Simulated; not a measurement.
# SrSi: further runs on the relaxed cell

The task here is to estimate one member of a computed series from the others.

Program: an electronic-structure code. Level of theory: DFT PBEsol, scalar-relativistic, plane waves, PAW. These are calculated values, not measurements.

1 further run of the same task is left out (set aside as unsound or not needed).

## The structure to begin with

The structure is orthorhombic, space group Cmcm (No. 63). The conventional cell has a = 4.747 Å, b = 11.253 Å, c = 4.002 Å, α = 90.00°, β = 90.00°, γ = 90.00°. Sr (site symmetry m2m) is surrounded by 7 Si at 3.22 to 3.33 Å. Si (site symmetry m2m) has 2 Si at 2.47 Å and 7 Sr at 3.22 to 3.33 Å in its first shell of neighbours.

Coordinates:

```cif
data_structure
_symmetry_space_group_name_H-M 'P 1'
_symmetry_Int_Tables_number 1
_cell_length_a 6.1067
_cell_length_b 6.1067
_cell_length_c 4.0022
_cell_angle_alpha 90.000
_cell_angle_beta 90.000
_cell_angle_gamma 134.253
_cell_volume 106.90
loop_
_atom_site_label
_atom_site_type_symbol
_atom_site_fract_x
_atom_site_fract_y
_atom_site_fract_z
_atom_site_occupancy
Sr1 Sr 0.63973 0.36027 0.75000 1
Sr2 Sr 0.36027 0.63973 0.25000 1
Si1 Si 0.93597 0.06403 0.75000 1
Si2 Si 0.06403 0.93597 0.25000 1
```

This cell was relaxed beforehand with the same method: volume 26.73 Å³/atom, gap on the mesh none (metal).

Set-up of the first run:

File input.yaml:

```yaml
crystal:
  lattice:
    - [2.3736621321, -5.6264704212, 0.0]
    - [2.3736621321, 5.6264704212, 0.0]
    - [0.0, 0.0, 4.0021599194]
  atoms:
    - { symbol: Sr, position: [0.6397333568, 0.3602666432, 0.75] }
    - { symbol: Sr, position: [0.3602666432, 0.6397333568, 0.25] }
    - { symbol: Si, position: [0.9359686803, 0.0640313197, 0.75] }
    - { symbol: Si, position: [0.0640313197, 0.9359686803, 0.25] }
basis:
  ecutwfc: 420
kpoints:
  mp_grid: { grid: [10, 10, 10] }
  band_path:
    path:
      - [[0.0, 0.0, 0.0], [-0.5, 0.5, 0.0], [-0.29449444, 0.70550556, 0.0]]
      - [[0.29449444, 0.29449444, 0.0], [0.0, 0.0, 0.0], [0.0, 0.0, 0.5], [0.29449444, 0.29449444, 0.5]]
      - [[-0.29449444, 0.70550556, 0.5], [-0.5, 0.5, 0.5], [-0.5, 0.5, 0.0]]
      - [[0.0, 0.0, 0.0], [0.0, 0.5, 0.0], [0.0, 0.5, 0.5], [0.0, 0.0, 0.5], [-0.5, 0.5, 0.5]]
    npoints: 14
hamiltonian:
  xc: pbesol
scf:
  occupations: { method: gaussian, width: 0.1 }
  n_extra_bands: 10
output:
  forces: true
  stress: true
  eigenvalues: true
  populations: true
  dos: { projected: true, de: 0.02, nscf_kmesh: { grid: [15, 15, 15] } }
  bader: true
  write_density: true
  write_potential: true
  elf: true
  volumetric_format: npy
```

The run is started by

```bash
dft run input.yaml --threads 1 --pin off --max-ram 2560MiB --backend cpu --events-out ev --progress --plain --runs-dir out
```

Steps of the session up to this table: Static run: bands, density of states and charges; Volume × 0.97; The cell scaled to 1.03 of its volume; Volume × 0.94; Volume × 1.06.

One of the session's tables, all rows but one given; the rest of the session is left out.

It belongs to the step «Fit of the equation of state». 

| volume (Å³/atom) | energy above the lowest point (meV/atom) | pressure (GPa) |
| --- | --- | --- |
| 25.122 | 15.8 | 3.34 |
| 25.923 | ? | ? |
| 26.725 | 0.0 | 0.01 |
| 27.527 | 3.3 | -1.29 |
| 28.329 | 12.6 | -2.38 |

**Question.** Estimate the row for volume (Å³/atom) = 25.923.

Worked estimate for «energy above the lowest point (meV/atom)». A straight line through the neighbours (25.122, 15.8) and (26.725, 0.0) gives 15.8 + (0.0 − 15.8) × (25.923 − 25.122) / (26.725 − 25.122) = 7.9; a parabola fitted to 3 rows on both sides gives 4.2.

The run gave: energy above the lowest point (meV/atom): 3.8; pressure (GPa): 1.54. In «energy above the lowest point (meV/atom)» the line misses by +4.1 and the parabola by +0.4.

Wall-clock times with 4 atoms in the input, where recorded: PBEsol fixed-volume relaxation (4 runs), 85 s to 1.7 min each on one thread of Arm Neoverse V2; PBEsol cell relaxation, 1.9 min on one thread of Arm Neoverse V1; PBEsol single point, 1.9 min on one thread of Arm Neoverse V2. Each time covers all that its run computed. The hosts were shared, so the times are rough. The program was a development build.
